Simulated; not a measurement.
Sc2CCl2: equation of state with PBE

Crystal: Sc2CCl2.

```
Sc Cl C
1.0
     3.44393    0.00000    0.00000
    -1.72196    2.98253    0.00000
     0.00000    0.00000   10.07122
Sc Cl C
2 2 1
Direct
  0.33333 0.66667 0.37786
  0.66667 0.33333 0.62214
  0.33333 0.66667 0.78750
  0.66667 0.33333 0.21250
  0.00000 0.00000 0.50000
```

The cell comes from a database or a generator and needn't be the stable form of this composition.

- Program: an electronic-structure code
- Task: equation of state
- Functional: PBE
- Potentials or basis: built-in PAW
- Cutoff: 420 eV
- Density cutoff: 1680 eV
- k mesh: 9 × 9 × 3
- Occupations: fermi-dirac, width 0.05 eV
- Spin: no spin polarisation

The equilibrium volume is 20.74 Å³/atom, the bulk modulus at fixed shape and positions is 81 GPa and the pressure derivative of the bulk modulus is 4.2.

Energy against volume, from the lowest point:
```tsv
volume (Å³/atom)	energy (meV/atom)
19.448	22.71
19.862	10.13
20.276	2.73
20.690	0.00
21.103	1.48
21.517	6.77
21.931	15.47
```

All runs of the series together: 18 s on 2 threads of Arm Neoverse V2, with other jobs on the host.

Caveat: the cell was scaled at fixed shape and fractional positions, which overstates the stiffness of a crystal with free parameters, most of all of layers and chains; this functional lacks dispersion, which binds the layers, so the pressure and a relaxed spacing across them are unreliable.
